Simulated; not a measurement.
**Relativistic treatment of RbCl**

```
Rb Cl
1.0
     3.74200    0.00000    0.00000
     0.00000    3.74200    0.00000
     0.00000    0.00000    3.74200
Rb Cl
1 1
Direct
  0.00000 0.00000 0.00000
  0.50000 0.50000 0.50000
```

Atom numbers follow the list: Rb1, Cl2.

The geometry is COD entry 1011313, unchecked; take it as a test cell.

One fixed cell is solved with PBE by LAPW (all electrons) under different relativistic treatments. Pressure is positive in compression.

Numerical set-up: a Γ-centred 7×7×7 k mesh, Fermi–Dirac smearing of 0.02 eV, basis error target 0.25 meV/atom, no spin polarisation.

```json
{"setting": "scalar-relativistic", "P (GPa)": "5.46", "gap on the k mesh (eV)": "5.78"}
{"setting": "non-relativistic", "P (GPa)": "?", "gap on the k mesh (eV)": "?"}
{"setting": "with spin–orbit coupling", "P (GPa)": "5.46", "gap on the k mesh (eV)": "5.76"}
{"setting": "scalar-relativistic, inner shells corrected to Dirac", "P (GPa)": "5.46", "gap on the k mesh (eV)": "5.78"}
```

(1) Give the missing entry: row "non-relativistic", column "P (GPa)".

(2) Fill in "gap on the k mesh (eV)" for the row "non-relativistic".

Answers

(1) 5.68.

(2) 6.02.

Time and hardware: 4 timed runs behind this (inputs of 2 atoms) took 2.7 to 26 s of wall time each, on one thread of Intel Xeon 6975P-C (Granite Rapids), where recorded. Some hosts were shared with other jobs. The program was a development build.
